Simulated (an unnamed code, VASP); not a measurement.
**One calculation of Cr, two programs**

```
CELL_PARAMETERS angstrom
-1.42402 1.42402 1.42402
1.42402 -1.42402 1.42402
1.42402 1.42402 -1.42402
ATOMIC_POSITIONS crystal
Cr 0.00000 0.00000 0.00000
```

Alike in both runs: functional PBE; k mesh 20 × 20 × 20; occupations gaussian, width 0.1 eV; no spin polarisation.

The unnamed code relaxed the structure, and its values are those at the end. VASP's run is a single point on that final structure, the one shown.

```csv
,VASP,unnamed code
version,VASP 6.6.1,unnamed code
potentials or method,"VASP PAW PBE potentials, release 64 (Cr_pv)","scalar-relativistic, plane waves, PAW"
plane-wave cutoff (eV),520,420
valence electrons in the cell,12,14
```

```tsv
	VASP	unnamed code	unnamed code less VASP
gap on the k mesh at the Fermi level (eV)	none	none	-
pressure (GPa)	-0.6	-0.1	+0.51
```

A gap of «none» marks a metal or a gap that the smearing closes. The two sets of potentials don't hold the same shells in valence.

Caveats: the run has no spin polarisation. Spin polarisation is off, so any magnetic state and its effect on volume and gap are missing.

Run times:

|  | unnamed code | VASP |
| --- | --- | --- |
| wall time | 4 s | not given |
| run on | 1 thread | 1 core |
| processor | Intel Xeon 6975P-C (Granite Rapids) | Intel Xeon Platinum 8481C (Sapphire Rapids) |
| launch command | `dft run input.yaml --threads 1 --pin off --max-ram 2560MiB --backend cpu --events-out ev --progress --plain --runs-dir out` | `mpirun -np 1 vasp_std > vasp.out` |

Each time is that of a single run on a shared host, so it is rough. The unnamed code's time covers its whole relaxation, of 3 steps. The unnamed code was a development build.
